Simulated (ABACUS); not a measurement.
# BeSe under changes of volume

One of the cells (16.290 Å³/atom); the others are scaled copies at fixed shape and fractional positions:

```
CELL_PARAMETERS angstrom
0.00000 2.53500 2.53500
2.53500 0.00000 2.53500
2.53500 2.53500 0.00000
ATOMIC_POSITIONS crystal
Se 0.75000 0.75000 0.75000
Be 0.00000 0.00000 0.00000
```

```yaml
Program: ABACUS 3.10.1
Functional: PBEsol
Potentials_or_basis: PseudoDojo NC SR 0.4.1 PBEsol standard
Cutoff: 1211 eV
Density_cutoff: 4844 eV
Basis: plane waves
k_mesh: 9 × 9 × 9
Occupations: fermi-dirac, width 0.05 eV
Spin: no spin polarisation
```

```csv
volume (Å³/atom),energy over the lowest point (meV/atom),pressure (GPa),gap on the mesh (eV)
15.313,42.21,9.3,2.33
15.639,25.56,7.0,2.38
15.965,13.41,4.9,2.43
16.290,5.34,3.0,2.48
16.616,0.98,1.3,2.52
16.942,0.00,-0.3,2.56
17.268,?,?,?
```

What does the run at 17.268 Å³/atom give?

Energy over the lowest point 2.09 meV/atom; pressure -1.7 GPa; gap on the mesh 2.60 eV.

Worked out: A Birch-Murnaghan fit of order 3 (a polynomial in V^(-2/3)) to the other rows has its minimum at 16.88 Å³/atom with B0 = V·E''(V) = 80 GPa and B' = 3.8. It gives 2.12 meV/atom at 17.268 Å³/atom, against the run's 2.09, and -dE/dV = -1.8 GPa, against -1.7. A straight line through the other rows of the gap, of slope 2.29 eV per unit of ln V, extrapolates to 2.61 eV, against the run's 2.60.

Energies are extrapolated to zero smearing.

Caveats: an odd mesh through Γ misses points on the zone boundary, where band edges often lie. Spin-orbit coupling on Se is left out.

Run times: 7 timed runs behind this (PBEsol equation of state; inputs of 2 atoms) needed 3.4 to 4.1 s of wall time each (median 4 s), on 4 MPI ranks of AMD EPYC 9R45 (Zen 5). Launch command: `OMP_NUM_THREADS=1 mpirun -np 4 abacus > log`. The hosts were shared with other jobs, which can slow a run.
